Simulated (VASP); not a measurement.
Runs of VASP 6.6.1 on CsH. It takes space group Pm-3m (No. 221, cubic). The conventional cell has a = 3.818 Å, b = 3.818 Å, c = 3.818 Å, α = 90.00°, β = 90.00°, γ = 90.00°. Around Cs (site symmetry m-3m) lie 8 H at 3.31 Å. H (site symmetry m-3m) is surrounded by 8 Cs at 3.31 Å. The cell comes from a database or a generator and needn't be the stable form of this composition.

| level | spin | fixed moment (μB) | cell | k mesh | smearing | gap on the mesh (eV) | pressure (GPa) |
| --- | --- | --- | --- | --- | --- | --- | --- |
| RPBE+D3(BJ) | collinear, typed start | 1.0 | cell strained at random at fixed volume | 5 × 5 × 5 | fermi-dirac 0.025 eV | - | -4.7 |
| PBE | off | - | as given | 4 × 4 × 4 | fermi-dirac 0.04 eV | 2.63 | 0.4 |
| PBE | off | - | volume scaled by 1.06 | 7 × 7 × 7 | fermi-dirac 0.05 eV | 2.90 | (a) |
| PBE | off | - | volume scaled by 0.94 | 7 × 7 × 7 | fermi-dirac 0.05 eV | 3.18 | (b) |

Alike in all rows: task single point; potentials or basis VASP PAW PBE potentials, release 64 (Cs_sv, H); cutoff (eV) 520.

Question: Fill in the values left out.

Answer: (a) -0.3; (b) 1.4.

Caveats: spin-orbit coupling is left out, which moves the levels of the heavy elements (some runs); an odd mesh through Γ misses points on the zone boundary, where band edges often lie (some runs); the PAW data sets were made with another functional, which shifts forces and pressure a little (some runs); the total moment is fixed, so each spin has its own Fermi level (some runs).

A k mesh can miss the band edges, and the runs leave out spin-orbit coupling on Cs.

Wall-clock times with 2 atoms in the input: PBE single point (3 runs), 6.2 to 17 s each; RPBE+D3(BJ) single point, 72 s. They ran on one MPI rank of Intel Xeon Platinum 8259CL (Skylake/Cascade Lake) or Intel Xeon Platinum 8488C (Sapphire Rapids). Launch command: `mpirun -np 1 vasp_std > vasp.out`. The times give a sense of scale, and aren't a controlled comparison. The hosts were shared with other jobs.
